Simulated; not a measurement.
The system is WS2 (Tungstenite).

```
W S
1.0
     3.18000    0.00000    0.00000
    -1.59000    2.75396    0.00000
     0.00000    0.00000   12.50000
W S
2 4
Cartesian
  1.5900 0.9180 9.3750
  0.0000 1.8360 3.1250
  1.5900 0.9180 4.6875
  0.0000 1.8360 10.9375
  1.5900 0.9180 1.5625
  0.0000 1.8360 7.8125
```

A run of the program on this cell left the log below. Logs are shortened: lines on timing, memory, paths and dates and some standing lists are left out, and cuts for length are marked.

```text
Warning: RAYON_NUM_THREADS=2 ignored (pool sized by the plan → 2); use --threads N
W: projections on atomic orbitals take those of the free atom [Kr 4d10 4f14] 5s2 5p6 5d4 6s2, of charge +0.00 (hamiltonian.pseudopotentials.projection_atoms); the dataset's partial waves leave at most 6.5e-5 of an orbital's norm unspanned inside its sphere
S: projections on atomic orbitals take those of the free atom [Ne] 3s2 3p4, of charge +0.00 (hamiltonian.pseudopotentials.projection_atoms); the dataset's partial waves leave at most 1.6e-7 of an orbital's norm unspanned inside its sphere
Engine: dft, aarch64-unknown-linux-gnu
Pseudopotentials: kind: paw
Pseudopotential: W, paw, valence charge 14, recommended cutoff 420 eV (normal), W.paw
Pseudopotential: S, paw, valence charge 6, recommended cutoff 420 eV (normal), S.paw
Functional definition: PBE
  parameter kappa = 0.804
  parameter beta = 0.06672455060314922
  exchange = pbe_x(kappa = kappa, mu = beta*pi^2/3)
  correlation = pbe_c(beta = beta)
Crystal: 6 atoms, lattice volume = 109.470 Å³
Basis set: ecut = 420 eV, 2129 PW (Γ), exchange–correlation on 48×48×180 points (8 copies of the dense FFT grid, shifted against one another)
Bands: 32, of which v1, the nominal top of the filled ones, is band 26 counted from 1 (25 counted from 0)
Symmetry: 24 space group operations
Space group: P63/mmc (ITA 194), of the structure as read, at distance tolerance 4.8e-5 Å
k-points: 28 of 300
Non-local potential: W, projectors of the file, l = 0: 3, l = 1: 2, l = 2: 2, l = 3: 1
Non-local potential: S, projectors of the file, l = 0: 2, l = 1: 2, l = 2: 2
PAW form: soft (Blöchl's): semilocal exchange-correlation on the pseudo side does not see the compensation charge
PAW one-centre angular grid: W, 590 points (default); XC on 64 Gauss nodes
PAW one-centre angular grid: S, 110 points (default); XC on 64 Gauss nodes
Initial density: superposition of atomic densities (chi_scale 0.1, normalization cell, long waves of neutral atoms under a Hubbard term (reshape's long-wave potential 0.03 eV rms, cloud 2.67 Å wide))
Initial wavefunctions: pseudopotential atomic-orbital guess
Functional: x = pbe(κ = 0.804, μ = 0.2195149727645171), c = pbe(β = 0.06672455060314922)
SCF iter   1: F=—  HF=-24369.942913 eV  |F-HF|=—  |Δ(HF+E_count)|=         —  Δρ=4.61e-2  dr2=2.64e0  ethr=3.10e-3  ⟨swp⟩=6.3  Hψ=4233  notcnv=0
preconditioner: auto → Resta (q_TF=auto, 2.410 Å⁻¹)  ε∞=6.9  [insulator: Δε(μ)=1.077 eV  Ē_g=8.731 eV  σ=0.050 eV  W_gap=1.00  n_scr=26 (ndim 8)  ℏωp=21.3 eV  f_vac=0.005  D(μ)=0.00/eV (n_scr^D=0)  ε∞_Penn≈6.9]
SCF iter   2: F=—  HF=-24369.673421 eV  |F-HF|=—  |Δ(HF+E_count)|=   2.69e-1  Δρ=2.27e-2  dr2=1.04e0  ethr=3.10e-3  ⟨swp⟩=2.0  Hψ=1621  notcnv=0  defer=12
[... 174 lines left out ...]
SCF converged after 5 iterations
Free energy (F): -24369.765616 eV
Harris-Foulkes:  -24369.765616 eV  (|F-HF|=7.28e-12)
Internal energy: -24369.765616 eV  (E = F + TS)
E sigma→0 (E₀):  -24369.765616 eV
Fermi energy:    8.631928 eV
--- Per-component energies (eV) ---
  E_band       = -534.491597
  E_kinetic    = 1329.411251
  E_local      = -5357.140332  (includes V_loc(G=0)·N_el)
  E_nonlocal   = 114.494262
  E_hartree    = 2238.486176
  E_xc         = -923.138412
  E_vxc        = -828.433822  (∫ρ·V_xc dr)
  E_hubbard    = 13.042072  (on-site DFT+U / exact-exchange correction)
  E_vhub       = 0.107655  (the Hubbard potential's part of the band-sum identity)
  E_paw        = -19526.016487  (= ΣΔE_a)
  E_vpaw       = -269.902386  (= ΣTr[D̂ρ^β])
  E_aug_tail   = -0.000119  (compensation charges beyond the density's cutoff)
  E_ewald      = -2258.904027
  E_smearing   = -0.000000  (= −TS)
  E_closure    = -0.000000  (closes the sum)
  Σ components = -24369.765616   (vs F -24369.765616, Δ=0.00e0)
--- Forces (eV/Å), atoms counted from 1 ---
  atom   1  W      0.00000000    -0.00000000    -0.00000000
  atom   2  W      0.00000000     0.00000000     0.00000000
  atom   3  S      0.00000000     0.00000000     0.00027729
  atom   4  S     -0.00000000     0.00000000     0.00027729
  atom   5  S      0.00000000     0.00000000    -0.00027729
  atom   6  S     -0.00000000     0.00000000    -0.00027729
  max |Σ_I F_I| component: 5.78e-18 eV/Å
--- Stress (GPa, compression-positive) ---
       -0.006602      -0.000000       0.000000
        0.000000      -0.006602      -0.000000
        0.000000      -0.000000       0.006701
  P = ⅓ Tr σ = -0.0022 GPa (-0.022 kbar)
Occupation matrices written to <dir>
--- Relaxed structure (12 steps of the walk, 12 accepted, 2 SCFs on fresh bases) ---
  F+E_penalty+E_count = -24369.76561586 eV   max|allowed force component| = 2.773e-4 eV/Å   (the final SCF, on the basis selected at the relaxed cell)
  cell:  # Å, volume = 130.8706 Å³
    - [3.1951057258944826, 8.908900873949998e-33, -2.176464387752913e-32]
    - [-1.5975528629472413, 2.7670427264017414, 1.0586655515199676e-32]
    - [-9.763089419781516e-32, -1.3420054185266689e-33, 14.802705753972589]
  atoms:
    - { symbol: W, position: [0.6666666666666665, 0.33333333333333326, 0.75] }
    - { symbol: W, position: [0.33333333333333326, 0.6666666666666665, 0.24999999999999997] }
    - { symbol: S, position: [0.6666666666666665, 0.33333333333333326, 0.3560627638515758] }
    - { symbol: S, position: [0.33333333333333326, 0.6666666666666665, 0.856062763851576] }
    - { symbol: S, position: [0.6666666666666665, 0.33333333333333326, 0.14393723614842413] }
    - { symbol: S, position: [0.33333333333333326, 0.6666666666666665, 0.6439372361484241] }
```

Problem. What input gives this log?

Solution. Relaxation of cell and atoms with PBE+U, no spin polarisation. The files as run (others can give the same):

input.yaml
```yaml
crystal:
  lattice:
    - [3.18, 0.0, 0.0]
    - [-1.59, 2.753960784, 0.0]
    - [0.0, 0.0, 12.5]
  atoms:
    - { symbol: W, position: [0.6666666667, 0.3333333333, 0.75] }
    - { symbol: W, position: [0.3333333333, 0.6666666667, 0.25] }
    - { symbol: S, position: [0.6666666667, 0.3333333333, 0.375] }
    - { symbol: S, position: [0.3333333333, 0.6666666667, 0.875] }
    - { symbol: S, position: [0.6666666667, 0.3333333333, 0.125] }
    - { symbol: S, position: [0.3333333333, 0.6666666667, 0.625] }
hamiltonian:
  xc: pbe
  pseudopotentials: { kind: paw }
  hubbard: { sites: [{ species: W, l: d, u_eff: 5.3 }] }
kpoints:
  mp_grid: { grid: [10, 10, 3] }
scf:
  occupations: { method: fermi_dirac, width: 0.05 }
output:
  forces: true
  stress: true
relax:
  f_tol: 0.01
  max_steps: 40
  cell: { stress_tol: 0.05 }
```

Potentials or basis: built-in PAW.
Command:
```console
$ dft run input.yaml --threads 2 --pin off --max-ram 5120MiB --backend cpu --events-out ev --progress --plain --runs-dir out
```

Caveat: the volume moved by over 15 %; odd divisions of the mesh miss points on the zone boundary, where band edges often lie, so the gap on the mesh can be too wide; the plane-wave basis is chosen anew once the cell has moved, so the energies of steps on either side of that aren't comparable; spin-orbit coupling is left out, which moves the levels of the heavy elements; this functional lacks dispersion, which binds the layers, so the pressure and a relaxed spacing across them are unreliable, and here the layers came unbound; the volume moved by +20 % from the deposited cell, more than functionals usually miss.

Timing: the PBE+U cell relaxation behind this (6 atoms in its input) took 47 s of wall time on 2 threads of Arm Neoverse V1, with a peak memory of 0.51 GiB. The host was shared, so the time is rough. The program was a development build.
